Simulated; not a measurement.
# ScTe (P6_3/mmc): notebook

The runs below take ScTe through single point, Wannier functions, elastic constants, ladder of functionals, with revPBE, PBE, exchange-only PBE.

All numbers are computed with an electronic-structure code; they aren't measurements. Logs are shortened: lines on timing, memory, paths and dates and some standing lists are left out, and cuts for length are marked.

## 1. The crystal as given

Symmetry: P6_3/mmc, No. 194, hexagonal system. Conventional cell: a = 4.122 Å, b = 4.122 Å, c = 6.735 Å, α = 90.00°, β = 90.00°, γ = 120.00°. Around Te (site symmetry -6m2) lie 6 Sc at 2.92 Å. Sc (site symmetry -3m) has 6 Te at 2.92 Å as nearest neighbours.

## 2. Single point, revPBE, 24.78 Å³/atom

input.yaml reads:

```yaml
crystal:
  lattice:
    - [4.122, 0.0, 0.0]
    - [-2.061, 3.5697567144, 0.0]
    - [0.0, 0.0, 6.735]
  atoms:
    - { symbol: Te, position: [0.6666666667, 0.3333333333, 0.75] }
    - { symbol: Te, position: [0.3333333333, 0.6666666667, 0.25] }
    - { symbol: Sc, position: [0.0, 0.0, 0.5] }
    - { symbol: Sc, position: [0.0, 0.0, 0.0] }
hamiltonian:
  xc: revpbe
  pseudopotentials: { kind: nc }
kpoints:
  mp_grid: { grid: [8, 8, 4] }
scf:
  occupations: { method: gaussian, width: 0.05 }
output:
  forces: true
  stress: true
  eigenvalues: true
```

Potentials or basis: NC with PseudoDojo standard (PBE files).

Run with:

```sh
dft run input.yaml --threads 2 --pin off --max-ram 5120MiB --backend cpu --events-out ev --progress --plain --runs-dir out
```

Output:

```text
Warning: RAYON_NUM_THREADS=2 ignored (pool sized by the plan → 2); use --threads N
Engine: dft, aarch64-unknown-linux-gnu
Pseudopotentials: kind: nc
Pseudopotential: Te, nc, valence charge 16, recommended cutoff 1120 eV (normal), Te.nc.paw
Pseudopotential: Sc, nc, valence charge 11, recommended cutoff 1061.244064 eV (normal), Sc.nc.paw (PseudoDojo's, or run here from an input of PseudoDojo's: the run reads no file of this project's for it)
Functional definition: revPBE
  parameter kappa = 1.245
  parameter beta = 0.06672455060314922
  exchange = pbe_x(kappa = kappa, mu = beta*pi^2/3)
  correlation = pbe_c(beta = beta)
Crystal: 4 atoms, lattice volume = 99.102 Å³
Basis set: ecut = 1120 eV, 8449 PW (Γ), exchange–correlation on 90×90×150 points (8 copies of the dense FFT grid, shifted against one another)
Bands: 33, of which v1, the nominal top of the filled ones, is band 27 counted from 1 (26 counted from 0)
Symmetry: 24 space group operations
Space group: P63/mmc (ITA 194), of the structure as read, at distance tolerance 4.6e-5 Å
k-points: 30 of 256
Non-local potential: Te, projectors of the file, l = 0: 3, l = 1: 3, l = 2: 2, l = 3: 2
Non-local potential: Sc, projectors of the file, l = 0: 2, l = 1: 2, l = 2: 2
Initial density: superposition of atomic densities (chi_scale 0.1, normalization cell, long waves kept (reshape's long-wave potential 0.00 eV rms))
Initial wavefunctions: pseudopotential atomic-orbital guess
Functional: x = revpbe(κ = 1.245, μ = 0.2195149727645171), c = pbe(β = 0.06672455060314922)
SCF iter   1: F=—  HF=-8569.717256 eV  |F-HF|=—  |Δ(HF+E_count)|=         —  Δρ=5.84e-2  dr2=6.12e0  ethr=3.10e-3  ⟨swp⟩=12.8  Hψ=6324  notcnv=0
preconditioner: auto → Resta (q_TF=auto, 2.466 Å⁻¹)  ε∞=8.9  [insulator: Δε(μ)=0.068 eV  Ē_g=5.622 eV  σ=0.050 eV  W_gap=0.63  n_scr=22 (ndim 8)  ℏωp=15.8 eV  f_vac=0.000  D(μ)=1.85/eV (n_scr^D=8)  ε∞_Penn≈8.9]
SCF iter   2: F=—  HF=-8568.305119 eV  |F-HF|=—  |Δ(HF+E_count)|=    1.41e0  Δρ=1.78e-2  dr2=4.21e-1  ethr=3.10e-3  ⟨swp⟩=5.9  Hψ=2542  notcnv=0  defer=37
preconditioner: auto → Kerker (q_TF=auto, 2.466 Å⁻¹)  [metal: Δε(μ)=0.052 eV  Ē_g=6.554 eV  σ=0.050 eV  W_gap=0.49  n_scr=22 (ndim 8)  ℏωp=15.8 eV  f_vac=0.000  D(μ)=0.87/eV (n_scr^D=2)]
SCF iter   3: F=—  HF=-8568.215063 eV  |F-HF|=—  |Δ(HF+E_count)|=   9.01e-2  Δρ=9.03e-3  dr2=9.22e-2  ethr=7.79e-4  ⟨swp⟩=4.9  Hψ=2219  notcnv=0  defer=36
SCF iter   4: F=—  HF=-8568.196963 eV  |F-HF|=—  |Δ(HF+E_count)|=   1.81e-2  Δρ=2.03e-3  dr2=7.17e-3  ethr=1.71e-4  ⟨swp⟩=4.3  Hψ=1776  notcnv=0  defer=36
SCF iter   5: F=—  HF=-8568.196979 eV  |F-HF|=—  |Δ(HF+E_count)|=   1.58e-5  Δρ=7.16e-4  dr2=7.54e-4  ethr=1.33e-5  ⟨swp⟩=3.6  Hψ=1841  notcnv=0  defer=36
SCF iter   6: F=—  HF=-8568.197162 eV  |F-HF|=—  |Δ(HF+E_count)|=   1.83e-4  Δρ=2.06e-4  dr2=5.66e-5  ethr=1.40e-6  ⟨swp⟩=3.0  Hψ=1550  notcnv=0  defer=36
SCF iter   7: F=—  HF=-8568.196834 eV  |F-HF|=—  |Δ(HF+E_count)|=   3.28e-4  Δρ=5.25e-5  dr2=4.47e-6  ethr=1.05e-7  ⟨swp⟩=4.1  Hψ=2225  notcnv=0  defer=36
SCF iter   8: F=—  HF=-8568.196835 eV  |F-HF|=—  |Δ(HF+E_count)|=   4.29e-7  Δρ=1.33e-5  dr2=2.75e-7  ethr=8.28e-9  ⟨swp⟩=3.8  Hψ=1967  notcnv=0  defer=36
SCF iter   9: F=-8568.196835 eV  HF=-8568.196835 eV  |F-HF|=6.22e-9  |Δ(HF+E_count)|=   2.44e-8  Δρ=3.62e-6  dr2=1.96e-8  ethr=1.85e-10  ⟨swp⟩=20.7  Hψ=6976  notcnv=0
SCF 1 converged in 9 iterations: F = -8568.196835 eV  dr2 = 1.96e-8
SCF converged after 9 iterations
Free energy (F): -8568.196835 eV
Harris-Foulkes:  -8568.196835 eV  (|F-HF|=6.22e-9)
Internal energy: -8568.195328 eV  (E = F + TS)
E sigma→0 (E₀):  -8568.196081 eV
Entropy (-TS):   -0.001507 eV (-0.377 meV/atom)
Fermi energy:    12.319582 eV
--- Per-component energies (eV) ---
  E_band       = -740.417024
  E_kinetic    = 4479.568408
  E_local      = -6126.115780  (includes V_loc(G=0)·N_el)
  E_nonlocal   = -1782.348547
  E_hartree    = 2001.307494
  E_xc         = -1941.804175
  E_vxc        = -1314.133621  (∫ρ·V_xc dr)
  E_ewald      = -5198.802728
  E_smearing   = -0.001507  (= −TS)
  E_closure    = -0.000000  (closes the sum)
  Σ components = -8568.196835   (vs F -8568.196835, Δ=0.00e0)
--- Forces (eV/Å), atoms counted from 1 ---
  atom   1  Te     0.00000000     0.00000000     0.00000000
  atom   2  Te     0.00000000    -0.00000000     0.00000000
  atom   3  Sc     0.00000000    -0.00000000     0.00000000
  atom   4  Sc     0.00000000    -0.00000000     0.00000000
  max |Σ_I F_I| component: 2.78e-17 eV/Å
--- Stress (GPa, compression-positive) ---
        3.825304       0.000000       0.000000
        0.000000       3.825304       0.000000
        0.000000       0.000000       5.592774
  P = ⅓ Tr σ = 4.4145 GPa (44.145 kbar)
--- Band table (eV; the first three rows and the last of 30) ---
  k-point 0: bands = ["-38.0734", "-38.0590", "-25.4476", "-25.4476", "-25.4462", "-25.4462", "-25.4296", "-25.4296", "-25.4294", "-25.4286", "-25.4286", "-25.4286", "-16.7723", "-16.7723", "-16.7530", "-16.7530", "-16.6985", "-16.5192", "-1.0446", "0.2355", "5.8619", "8.6870", "8.6870", "10.6833", "10.7164", "10.7164", "11.2524", "12.2838", "12.2838", "12.4182", "12.4182", "13.9492", "13.9492"]
  k-point 1: bands = ["-38.0713", "-38.0612", "-25.4474", "-25.4474", "-25.4464", "-25.4464", "-25.4294", "-25.4294", "-25.4293", "-25.4287", "-25.4287", "-25.4287", "-16.7695", "-16.7695", "-16.7558", "-16.7558", "-16.6726", "-16.5459", "-0.8965", "-0.0087", "6.4027", "8.8660", "8.8660", "9.4399", "10.1546", "10.1546", "11.9004", "12.4298", "12.4298", "12.9410", "12.9410", "13.8197", "13.8771"]
  k-point 2: bands = ["-38.0662", "-38.0662", "-25.4470", "-25.4470", "-25.4470", "-25.4470", "-25.4290", "-25.4290", "-25.4290", "-25.4290", "-25.4290", "-25.4290", "-16.7627", "-16.7627", "-16.7627", "-16.7627", "-16.6097", "-16.6097", "-0.4970", "-0.4970", "7.7512", "7.7512", "9.3841", "9.3841", "9.3841", "9.3841", "12.7758", "12.7758", "12.8079", "12.8079", "12.8079", "12.8079", "14.7183"]
  k-point 29: bands = ["-38.0643", "-38.0643", "-25.4481", "-25.4481", "-25.4469", "-25.4469", "-25.4277", "-25.4277", "-25.4268", "-25.4268", "-25.4264", "-25.4264", "-16.7947", "-16.7947", "-16.7836", "-16.7836", "-16.5971", "-16.5971", "0.2942", "0.2942", "6.7725", "6.7725", "7.6816", "7.6816", "8.7413", "8.7413", "12.4806", "12.4806", "13.3060", "13.3060", "13.7815", "13.7815", "14.1569"]
```

Wall time 11 s (2 threads of Arm Neoverse V2, shared host); peak memory 0.66 GiB.

What came out:

```yaml
Free_energy: -8568.1968 eV
Pressure: 4.4 GPa
Band_gap_on_the_k_mesh: none (metal or under the smearing width)
```

Caveat: the potentials were made for another functional, which shifts forces and pressure.

## 3. Wannier functions, revPBE

run.py reads:

```python
import json

import ase.io
import numpy as np

import dft as az

atoms = ase.io.read("POSCAR", format="vasp")

calculation = (
    az.Crystal.from_ase(atoms)
    .calculation()
    .kpoints(8, 8, 4)
    .functional("revpbe")
    .pseudopotentials(kind="nc")
    .scf(extra_bands=24)
    .occupations(method="gaussian", width=0.05)
    .wannier(mesh=(4, 4, 4), projections=(az.TrialShell(site=0, l="p"), az.TrialShell(site=1, l="p"),
        az.TrialShell(site=2, l="d"), az.TrialShell(site=3, l="d")), minimise=True, disentanglement_window=(2.8,
        24.3), disentanglement_frozen_window=(4.3, 12.6), write_xyz=True)
    .band_table(publish=True)
)
outcome = calculation.run(threads=2, events_out="events.jsonl")

report = outcome.report
for line in open("events.jsonl"):
    event = json.loads(line)
    if event["event"] == "scf_iter":
        d = event["data"]
        print(f"SCF {d['iter']:3d}  HF = {d['harris_foulkes_ev']:.6f} eV  dr2 = {d['dr2_ev']:.2e} eV")
    elif event["event"] in ("relax_step", "md_step"):
        d = event["data"]
        print(f"{event['event']} {d['step']:3d}  E = {d['lagrangian_ev']:.6f} eV")
np.set_printoptions(precision=5, suppress=True, linewidth=110)
print("converged:", report["converged"], "after", report["n_iterations"], "iterations")
print(f"free energy {report['free_energy_ev']:.6f} eV, Fermi level {report['fermi_energy_ev']:.4f} eV")
for key in ("band_edges_ev", "magnetization_mub", "site_moments_mub", "site_moments_nc_mub", "forces_ev_ang",
                "stress_gpa", "kpoints_frac", "eigenvalues_ev"):
    if report.get(key) is not None:
        print(key, np.array(report[key]), sep="\n")
```

POSCAR reads:

```
ScTe
1.0
    4.1220000000      0.0000000000      0.0000000000
   -2.0610000000      3.5697567144      0.0000000000
    0.0000000000      0.0000000000      6.7350000000
Te Sc
2 2
Direct
    0.6666666667      0.3333333333      0.7500000000
    0.3333333333      0.6666666667      0.2500000000
    0.0000000000      0.0000000000      0.5000000000
    0.0000000000      0.0000000000      0.0000000000
```

Potentials or basis: NC or PseudoDojo by element.

Run with:

```sh
python run.py
```

Output:

```text
DeckWarning: basis.ecutwfc = 1120 eV, auto-derived from the records' recommended cutoffs: set by Te (normal level)
PlacementWarning: RAYON_NUM_THREADS=2 ignored (pool sized by the plan → 2); use plan(threads=…)
RunWarning: eigensolver did not converge (k=2): 1 band(s) unlocked after 20 sweeps at ethr=1.35e-12 eV (storage-precision floor; scheduled 1.00e-12 eV) (lowest unlocked band 50, counted from 0; max residual 2.40e-5 eV among the unlocked bands, 2.40e-5 eV over every band); it also stands for any lines of this kind, at other spin channels or k-points, that are folded behind it: those get no warning and are in no list of notices (t [...]
RunWarning: 108 periodic images of 96 elements of H(R) lie 4.88e-4 to 1.95e-3 Å beyond their element's nearest image, near the 9.77e-4 Å window within which an element is shared among its images; whether they share it moves the interpolated H(k) by 4.9e-3 eV (Frobenius norm, root mean square over the Brillouin zone); at the model's own mesh points H(k) does not change
SCF   1  HF = -8569.717318 eV  dr2 = 6.11e+00 eV
SCF   2  HF = -8568.248930 eV  dr2 = 2.41e-01 eV
SCF   3  HF = -8568.203485 eV  dr2 = 6.60e-02 eV
SCF   4  HF = -8568.197219 eV  dr2 = 7.07e-03 eV
SCF   5  HF = -8568.197065 eV  dr2 = 2.22e-04 eV
SCF   6  HF = -8568.197192 eV  dr2 = 8.69e-06 eV
SCF   7  HF = -8568.196846 eV  dr2 = 4.93e-07 eV
SCF   8  HF = -8568.196847 eV  dr2 = 8.54e-09 eV
converged: True after 8 iterations
free energy -8568.196847 eV, Fermi level 12.3196 eV
magnetization_mub
0.0
kpoints_frac
[[ 0.     0.     0.   ]
 [ 0.     0.     0.25 ]
 [ 0.     0.    -0.5  ]
 [ 0.     0.125  0.   ]
 [ 0.     0.125  0.25 ]
 [ 0.     0.125 -0.5  ]
 [ 0.     0.25   0.   ]
[... 20 lines left out ...]
 [ 0.25   0.375  0.   ]
 [ 0.25   0.375  0.25 ]
 [ 0.25   0.375 -0.5  ]]
eigenvalues_ev
[[-38.07349 -38.05909 -25.44745 ...  22.28219  22.28219  22.65102]
 [-38.07138 -38.0612  -25.44729 ...  22.71476  23.16366  23.16366]
 [-38.0663  -38.0663  -25.44684 ...  23.21504  23.21504  25.06928]
 ...
 [-38.07124 -38.05735 -25.44851 ...  23.99843  24.0891   25.55406]
 [-38.06921 -38.05939 -25.44833 ...  24.68043  25.73376  26.11782]
 [-38.0643  -38.0643  -25.44797 ...  26.1095   26.1095   26.77886]]
```

wannier.win:

```text
! dft wannier90 interface
! projections by site (counted from 0) and shell: 0 5P, 1 5P, 2 3D, 3 3D
! states of the run's bands (counted from 1): 1-51
num_bands = 51
num_wann  = 16
num_iter  = 2000
dis_win_min = 2.8
dis_win_max = 24.3
[... 25 lines left out ...]
                      0.0                      0.0                      0.5
                      0.0                      0.0                     0.75
                      0.0                     0.25                      0.0
                      0.0                     0.25                     0.25
[... 56 lines left out ...]
                     0.75                     0.75                      0.5
                     0.75                     0.75                     0.75
end kpoints

fermi_energy = 12.319564039181916

begin projections
f=0.6666666666666666,0.3333333333333333,0.75: p
f=0.33333333333333326,0.6666666666666666,0.25: p
f=0.0,0.0,0.5: d
f=0.0,0.0,0.0: d
end projections
```

Wall time 57 s (2 threads of Arm Neoverse V2, shared host); peak memory 1 GiB.

Results:

* Free energy: -8568.1968 eV
* Band gap on the k mesh: none (metal or under the smearing width)
* Total Wannier spread: 29.98 Å² over 16 functions

Wannier centres (Å) and spreads (Å²):
| function | x | y | z | spread |
| --- | --- | --- | --- | --- |
| 1 | 0.000 | 0.000 | 3.368 | 1.185 |
| 2 | 0.000 | 0.000 | 0.000 | 1.185 |
| 3 | 0.000 | 0.000 | 0.000 | 1.185 |
| 4 | 0.000 | 0.000 | 3.368 | 1.185 |
| 5 | 0.000 | 0.000 | 0.000 | 1.786 |
| 6 | 0.000 | 0.000 | 3.368 | 1.786 |
| 7 | 0.000 | 0.000 | 3.367 | 1.786 |
| 8 | 0.000 | 0.000 | 0.000 | 1.786 |
| 9 | 0.000 | 0.000 | 0.000 | 1.792 |
| 10 | 0.000 | 0.000 | 3.368 | 1.792 |
| 11 | -0.063 | 2.348 | 1.684 | 2.377 |
| 12 | 2.074 | 1.120 | 5.051 | 2.377 |
| 13 | 2.050 | 1.263 | 5.051 | 2.377 |
| 14 | 0.066 | 2.413 | 1.684 | 2.377 |
| 15 | 0.000 | 2.380 | 1.684 | 2.504 |
| 16 | 2.061 | 1.190 | 5.051 | 2.504 |

Caveat: the potentials were made for another functional, which shifts forces and pressure; some levels weren't fully converged.

[end of part 1 of 2]
